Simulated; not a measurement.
Wanted: the native input for a run.

```
Task                : single point
Functional          : PBE
Potentials or basis : built-in PAW
Cutoff              : 420 eV (not typed: the program's choice for these potentials)
k mesh              : 8 × 8 × 8
Occupations         : fermi-dirac, width 0.05 eV
Spin                : no spin polarisation
```

Be5Pt:

```
Pt Be
1.0
     0.00000    2.98130    2.98130
     2.98130    0.00000    2.98130
     2.98130    2.98130    0.00000
Pt Be
1 5
Direct
  0.00000 0.00000 0.00000
  0.37574 0.87279 0.37574
  0.37574 0.37574 0.87279
  0.87279 0.37574 0.37574
  0.37574 0.37574 0.37574
  0.75000 0.75000 0.75000
```

The cell is a database's computed one.

The input as run:

input.yaml

```yaml
crystal:
  lattice:
    - [0.0, 2.98130207, 2.98130207]
    - [2.98130207, 0.0, 2.98130207]
    - [2.98130207, 2.98130207, 0.0]
  atoms:
    - { symbol: Pt, position: [0.0, 0.0, 0.0] }
    - { symbol: Be, position: [0.3757373767, 0.87278787, 0.3757373767] }
    - { symbol: Be, position: [0.3757373767, 0.3757373767, 0.87278787] }
    - { symbol: Be, position: [0.87278787, 0.3757373767, 0.3757373767] }
    - { symbol: Be, position: [0.3757373767, 0.3757373767, 0.3757373767] }
    - { symbol: Be, position: [0.75, 0.75, 0.75] }
hamiltonian:
  xc: pbe
  pseudopotentials: { kind: paw }
kpoints:
  mp_grid: { grid: [8, 8, 8] }
scf:
  occupations: { method: fermi_dirac, width: 0.05 }
output:
  forces: true
  stress: true
  eigenvalues: true
```

Potentials or basis: built-in PAW.

Run with:

```console
$ dft run input.yaml --threads 2 --pin off --max-ram 5120MiB --backend cpu --events-out ev --progress --plain --runs-dir out
```

Results of the run:

The pressure is 1.2 GPa and the largest force is 0.062 eV/Å. The band gap on the k mesh is 0.14 eV, indirect (least direct gap 0.77 eV).

Caveat: spin-orbit coupling is left out, which moves the levels of the heavy elements.

Wall time 1.5 s on 2 threads of Arm Neoverse V1 (shared host), peak memory 0.34 GiB.
